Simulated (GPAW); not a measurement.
The system is YN.

```
Y N
1.0
     0.00000    2.64799    2.64799
     2.64799    0.00000    2.64799
     2.64799    2.64799    0.00000
Y N
1 1
Direct
  0.00000 0.00000 0.00000
  0.25000 0.25000 0.25000
```

The cell comes from a database or a generator and needn't be the stable form of this composition.

| Item | Value |
| --- | --- |
| Program | GPAW 26.7.0 |
| Task | single point |
| Functional | PBE |
| Potentials or basis | GPAW PAW data sets (gpaw-data 1.2.1) |
| Cutoff | 800 eV |
| Basis | pw |
| k mesh | 9 × 9 × 9 |
| Occupations | fermi-dirac, width 0.05 eV |
| Spin | no spin polarisation |

On this cell: pressure -1.9 GPa; largest force zero by symmetry; band gap on the k mesh 2.09 eV, indirect (least direct gap 2.31 eV).

The same run follows on a disturbed copy (atoms moved at random, drawn with an rms of 0.05 Å):

```
Y N
1.0
     0.00000    2.64799    2.64799
     2.64799    0.00000    2.64799
     2.64799    2.64799    0.00000
Y N
1 1
Direct
  0.00642 0.00506 0.99128
  0.24980 0.25793 0.24602
```

**Question.** What changes?

**Answer.** The energy moves by +1.0 meV/atom; pressure -1.9 GPa; largest force 0.175 eV/Å; band gap on the k mesh 2.09 eV, indirect (least direct gap 2.30 eV).

Forces on the atoms (eV/Å):
```
Y    0.154 -0.034 -0.074
N   -0.154  0.034  0.075
```

Stress tensor (GPa, compression positive):
```
-1.91  0.23  0.11
 0.23 -1.89 -0.48
 0.11 -0.48 -1.89
```

Caveats: an odd mesh through Γ misses points on the zone boundary, where band edges often lie.

Time and hardware: of two timed runs behind this (PBE single point; inputs of 2 atoms), the shorter needed 24 s of wall time and the longer 3.5 min, on one thread of Arm Neoverse V1. The hosts were shared with other jobs, which can slow a run.
